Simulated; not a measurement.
# ZnNi3C (Pm-3m): convergence with ecutrho ratio

Aim: find how far ecutrho ratio must go before the results for ZnNi3C settle, at PBEsol. This setting moves, with any that are tied to it; all else stays.

All numbers are computed with an electronic-structure code; they aren't measurements. Logs are shortened: lines on timing, memory, paths and dates and some standing lists are left out, and cuts for length are marked.

### 1 The structure

Symmetry: Pm-3m, No. 221, cubic system. Conventional cell: a = 3.766 Å, b = 3.766 Å, c = 3.766 Å, α = 90.00°, β = 90.00°, γ = 90.00°. Zn (site symmetry m-3m) is surrounded by 12 Ni at 2.66 Å. Ni (site symmetry 4/mmm) is surrounded by 2 C at 1.88 Å. C (site symmetry m-3m) has 6 Ni at 1.88 Å as nearest neighbours.

The cell comes from a database or a generator and needn't be the stable form of this composition.

### 2 With ecutrho ratio 4

Input file input.yaml:

```yaml
crystal:
  lattice:
    - [3.766253, 0.0, 0.0]
    - [0.0, 3.766253, 0.0]
    - [0.0, 0.0, 3.766253]
  atoms:
    - { symbol: Zn, position: [0.0, 0.0, 0.0] }
    - { symbol: Ni, position: [0.5, 0.0, 0.5], spin: 1.0 }
    - { symbol: Ni, position: [0.5, 0.5, 0.0], spin: 1.0 }
    - { symbol: Ni, position: [0.0, 0.5, 0.5], spin: 1.0 }
    - { symbol: C, position: [0.5, 0.5, 0.5] }
hamiltonian:
  xc: pbesol
  pseudopotentials: { kind: paw, level: accurate }
magnetization:
  spin_polarized: true
kpoints:
  mp_grid: { grid: [6, 6, 6] }
scf:
  occupations: { method: fermi_dirac, width: 0.1 }
output:
  forces: true
  stress: true
  eigenvalues: true
basis:
  ecutrho_ratio: 4
```

Potentials or basis: built-in PAW earlier set.

Run with:

```
$ dft run input.yaml --threads 2 --pin off --max-ram 5632MiB --backend cpu --events-out ev --progress --plain --runs-dir out
```

Wall time 47 s (2 threads of Intel Xeon at 2.50GHz (Skylake/Cascade Lake), shared host); peak memory 0.78 GiB.

What came out:

* Free energy: -25107.0610 eV
* Pressure: -7.4 GPa
* Band gap on the k mesh: none (metal or under the smearing width)
* Net moment: 0.00 μB per cell
* Absolute moment: 0.00 μB per cell

### 3 With ecutrho ratio 5

Edit input.yaml of step 2 so:

```diff
@@ -25,2 +25,2 @@
 basis:
-  ecutrho_ratio: 4
+  ecutrho_ratio: 5
```

Potentials or basis: built-in PAW earlier set.

Run with:

```
$ dft run input.yaml --threads 2 --pin off --max-ram 5632MiB --backend cpu --events-out ev --progress --plain --runs-dir out
```

It took 51 s on 2 threads of Intel Xeon at 2.50GHz (Skylake/Cascade Lake), shared host; peak memory 0.81 GiB.

What came out:

- Free energy: -25107.0610 eV
- Pressure: -7.4 GPa
- Band gap on the k mesh: none (metal or under the smearing width)
- Net moment: 0.00 μB per cell
- Absolute moment: 0.00 μB per cell

### 4 With ecutrho ratio 6

Edit input.yaml of step 3 so:

```diff
@@ -25,2 +25,2 @@
 basis:
-  ecutrho_ratio: 5
+  ecutrho_ratio: 6
```

Run with:

```
$ dft run input.yaml --threads 2 --pin off --max-ram 5632MiB --backend cpu --events-out ev --progress --plain --runs-dir out
```

It took 50 s on 2 threads of Intel Xeon at 2.50GHz (Skylake/Cascade Lake), shared host; peak memory 0.85 GiB.

What came out:

- Free energy: -25107.0610 eV
- Pressure: -7.4 GPa
- Band gap on the k mesh: none (metal or under the smearing width)
- Net moment: 0.00 μB per cell
- Absolute moment: 0.00 μB per cell

### 5 With ecutrho ratio 8

Edit input.yaml of step 4 so:

```diff
@@ -25,2 +25,2 @@
 basis:
-  ecutrho_ratio: 6
+  ecutrho_ratio: 8
```

Run with:

```
$ dft run input.yaml --threads 2 --pin off --max-ram 5632MiB --backend cpu --events-out ev --progress --plain --runs-dir out
```

Run time: 57 s. Hardware: 2 threads of Intel Xeon at 2.50GHz (Skylake/Cascade Lake), shared host; peak memory 0.97 GiB.

The run converged. Its results:

| Property | Result |
| --- | --- |
| Free energy | -25107.0610 eV |
| Pressure | -7.4 GPa |
| Band gap on the k mesh | none (metal or under the smearing width) |
| Net moment | 0.00 μB per cell |
| Absolute moment | 0.00 μB per cell |

### 6 With ecutrho ratio 10

Edit input.yaml of step 5 so:

```diff
@@ -25,2 +25,2 @@
 basis:
-  ecutrho_ratio: 8
+  ecutrho_ratio: 10
```

Potentials or basis: built-in PAW earlier set.

Run with:

```
$ dft run input.yaml --threads 2 --pin off --max-ram 5632MiB --backend cpu --events-out ev --progress --plain --runs-dir out
```

Wall time 56 s (2 threads of Intel Xeon at 2.50GHz (Skylake/Cascade Lake), shared host); peak memory 1.1 GiB.

It converged, with:

```yaml
Free_energy: -25107.0610 eV
Pressure: -7.4 GPa
Band_gap_on_the_k_mesh: none (metal or under the smearing width)
Net_moment: 0.00 μB per cell
Absolute_moment: 0.00 μB per cell
```

### 7 With ecutrho ratio 12

Edit input.yaml of step 6 so:

```diff
@@ -25,2 +25,2 @@
 basis:
-  ecutrho_ratio: 10
+  ecutrho_ratio: 12
```

Potentials or basis: built-in PAW earlier set.

Run with:

```
$ dft run input.yaml --threads 2 --pin off --max-ram 5632MiB --backend cpu --events-out ev --progress --plain --runs-dir out
```

Log:

```text
Warning: RAYON_NUM_THREADS=2 ignored (pool sized by the plan → 2); use --threads N
Engine: dft, x86_64-unknown-linux-gnu
Pseudopotentials: kind: paw, level: accurate
Pseudopotential: Zn, paw, valence charge 20, recommended cutoff 800 eV (high), Zn.paw
Pseudopotential: Ni, paw, valence charge 18, recommended cutoff 1080 eV (high), Ni.paw
Pseudopotential: C, paw, valence charge 4, recommended cutoff 800 eV (normal), C.paw#accurate
Functional definition: PBEsol
  exchange = pbesol_x
  correlation = pbesol_c
Crystal: 5 atoms, lattice volume = 53.423 Å³
Basis set: ecut = 1080 eV, 4337 PW (Γ), exchange–correlation on 144×144×144 points (8 copies of the dense FFT grid, shifted against one another)
Bands: 49, of which v1, the nominal top of the filled ones, is band 39 counted from 1 (38 counted from 0)
Symmetry: 48 space group operations
Space group: Pm-3m (ITA 221), of the structure as read, at distance tolerance 3.8e-5 Å
Magnetic group: BNS 221.92 (UNI 1594), of the structure as read, at distance tolerance 3.8e-5 Å
k-points: 20 of 216
Non-local potential: Zn, projectors of the file, l = 0: 3, l = 1: 3, l = 2: 3, l = 3: 1
Non-local potential: Ni, projectors of the file, l = 0: 3, l = 1: 3, l = 2: 3, l = 3: 2, l = 4: 1
Non-local potential: C, projectors of the file, l = 0: 2, l = 1: 2, l = 2: 2, l = 3: 1, l = 4: 1
PAW form: soft (Blöchl's): semilocal exchange-correlation on the pseudo side does not see the compensation charge
PAW frozen core: Zn, regenerated for the run's functional, and the local potential with it (the file was generated under x = pbe(κ = 0.804, μ = 0.2195149727645171), c = pbe(β = 0.06672455060314922))
PAW frozen core: Ni, regenerated for the run's functional, and the local potential with it (the file was generated under x = pbe(κ = 0.804, μ = 0.2195149727645171), c = pbe(β = 0.06672455060314922))
PAW frozen core: C, regenerated for the run's functional, and the local potential with it (the file was generated under x = pbe(κ = 0.804, μ = 0.2195149727645171), c = pbe(β = 0.06672455060314922))
PAW one-centre angular grid: Zn, 590 points (default); XC on 64 Gauss nodes
PAW one-centre angular grid: Ni, 590 points (default); XC on 64 Gauss nodes
[... 23 lines left out ...]
SCF converged after 12 iterations
Magnetization: -0.0000 μB (39.0000 up, 39.0000 down)
Absolute magnetization: 0.0000 μB (∫|ρ↑−ρ↓|, with the PAW one-centre terms)
Spin contamination: 0.0000 ħ² per cell (⟨S²⟩ above its minimum at these occupations)
Per-site moments (μB) at R_I (Å): [(9.660751917309955e-8, 1.0985465023352234), (-2.6741417447750976e-6, 0.77678968125), (-2.674141744842114e-6, 0.77678968125), (-2.67414174482961e-6, 0.77678968125), (-1.4296772174416854e-6, 0.77678968125)]
Free energy (F): -25107.061042 eV
Harris-Foulkes:  -25107.061042 eV  (|F-HF|=4.27e-9)
Internal energy: -25106.945095 eV  (E = F + TS)
E sigma→0 (E₀):  -25107.003068 eV
Entropy (-TS):   -0.115947 eV (-23.189 meV/atom)
Fermi energy:    16.556709 eV
--- Per-component energies (eV) ---
  E_band       = -1391.389625
  E_kinetic    = 2741.861589
  E_local      = -17907.155110  (includes V_loc(G=0)·N_el)
  E_nonlocal   = 2592.172442
  E_hartree    = 6362.346868
  E_xc         = -675.943327
  E_vxc        = -882.223797  (∫ρ·V_xc dr)
  E_paw        = -5797.912057  (= ΣΔE_a, less E_core_relax)
  E_vpaw       = -660.732448  (= ΣTr[D̂ρ^β], less what the cores' own moments, if any, meet on the grid)
  E_core_relax = -0.000146  (the energy of the cores' relaxation)
  E_aug_tail   = -0.000020  (compensation charges beyond the density's cutoff)
  E_ewald      = -12423.141636
  E_core_change = 0.826302  (= ΣΔE_core)
  E_smearing   = -0.115947  (= −TS)
  E_closure    = -0.000000  (closes the sum)
  Σ components = -25107.061042   (vs F -25107.061042, Δ=0.00e0)
--- Forces (eV/Å), atoms counted from 1 ---
  atom   1  Zn     0.00000000     0.00000000     0.00000000
  atom   2  Ni    -0.00000000    -0.00000000     0.00000000
  atom   3  Ni    -0.00000000    -0.00000000    -0.00000000
  atom   4  Ni     0.00000000    -0.00000000     0.00000000
  atom   5  C      0.00000000    -0.00000000     0.00000000
  max |Σ_I F_I| component: 1.70e-28 eV/Å
--- Stress (GPa, compression-positive) ---
       -7.444947      -0.000000       0.000000
       -0.000000      -7.444947       0.000000
        0.000000       0.000000      -7.444947
  P = ⅓ Tr σ = -7.4449 GPa (-74.449 kbar)
--- Band table (eV; the first three rows and the last of 40) ---
  k-point 0 ↑: bands = ["-108.9561", "-86.5153", "-86.5011", "-86.5011", "-63.2748", "-63.2748", "-63.2748", "-47.5016", "-47.5016", "-47.5016", "-46.8423", "-46.8423", "-46.8423", "-46.8342", "-46.8342", "-46.8342", "2.7303", "9.2960", "9.4327", "9.4327", "9.6153", "9.6153", "9.6153", "12.9675", "12.9675", "12.9675", "13.1898", "13.1898", "13.1898", "13.8965", "13.8965", "14.8001", "14.8001", "15.2815", "15.2815", "15.2815", "15.7778", "15.7778", "15.7778", "16.0627", "19.2413", "21.0938", "21.0938", "21.0938", "22.4867", "22.4867", "28.5126", "28.5126", "28.5126"]
  k-point 1 ↑: bands = ["-108.9561", "-86.5145", "-86.5019", "-86.5011", "-63.2748", "-63.2748", "-63.2748", "-47.5013", "-47.5013", "-47.5011", "-46.8430", "-46.8419", "-46.8419", "-46.8348", "-46.8348", "-46.8343", "2.9138", "9.3046", "9.4595", "9.5452", "9.6083", "9.6083", "9.6269", "12.0185", "12.6186", "12.6186", "13.2024", "13.4441", "13.4441", "13.7765", "14.0208", "14.7985", "15.0155", "15.2359", "15.2359", "15.2477", "15.7780", "15.9659", "15.9739", "15.9739", "19.3255", "20.3816", "21.2872", "21.2872", "22.6063", "24.0119", "27.2080", "27.5835", "27.5835"]
  k-point 2 ↑: bands = ["-108.9561", "-86.5123", "-86.5041", "-86.5011", "-63.2749", "-63.2748", "-63.2748", "-47.5008", "-47.5008", "-47.4999", "-46.8445", "-46.8407", "-46.8407", "-46.8366", "-46.8366", "-46.8346", "3.3472", "8.9435", "9.5127", "9.5927", "9.5927", "9.6504", "9.8345", "11.3236", "12.2999", "12.2999", "13.1041", "13.2293", "13.5603", "13.5603", "14.3444", "14.7882", "14.8695", "15.1276", "15.1276", "15.1784", "15.7060", "15.7784", "16.4532", "16.4532", "19.5087", "19.9476", "21.5901", "21.5901", "23.0163", "25.2867", "26.5259", "26.5625", "26.5625"]
  k-point 19 ↓: bands = ["-108.9561", "-86.5058", "-86.5058", "-86.5058", "-63.2749", "-63.2749", "-63.2749", "-47.5694", "-47.4641", "-47.4641", "-46.8704", "-46.8704", "-46.8704", "-46.8091", "-46.8091", "-46.8091", "5.3990", "8.8316", "8.8316", "8.8316", "9.8106", "9.8106", "10.1488", "10.1488", "10.1488", "11.6562", "14.3278", "14.3278", "14.3278", "14.3750", "14.3750", "14.3750", "15.0049", "15.0049", "15.0049", "15.5174", "15.5174", "15.8423", "15.8423", "15.8423", "18.0266", "18.0266", "18.0266", "19.0147", "27.0501", "27.0501", "27.0501", "29.7696", "33.7127"]
```

Run time: 55 s. Hardware: 2 threads of Intel Xeon at 2.50GHz (Skylake/Cascade Lake), shared host; peak memory 1.2 GiB.

Results:

* Free energy: -25107.0610 eV
* Pressure: -7.4 GPa
* Band gap on the k mesh: none (metal or under the smearing width)
* Net moment: 0.00 μB per cell
* Absolute moment: 0.00 μB per cell

### 8 Result

| ecutrho ratio | energy less the tightest run, at zero smearing (meV/atom) | SCF cycles | CPU time (s) | peak memory (GiB) |
| --- | --- | --- | --- | --- |
| 4 | 0.00 | 12 | 71 | 0.78 |
| 5 | 0.00 | 12 | 76 | 0.81 |
| 6 | 0.00 | 12 | 80 | 0.85 |
| 8 | 0.00 | 12 | 82 | 0.97 |
| 10 | 0.00 | 12 | 86 | 1.1 |
| 12 | 0.00 | 12 | 89 | 1.2 |

Against the tightest run, the energy stays within 1 meV/atom from 4 on. The tightest run that finished is the yardstick and may itself not be fully converged.

Caveats: the PAW data sets come from PBE, with cores solved anew for the run's functional, which leaves a small shift of forces and pressure; the starting moments weren't kept.
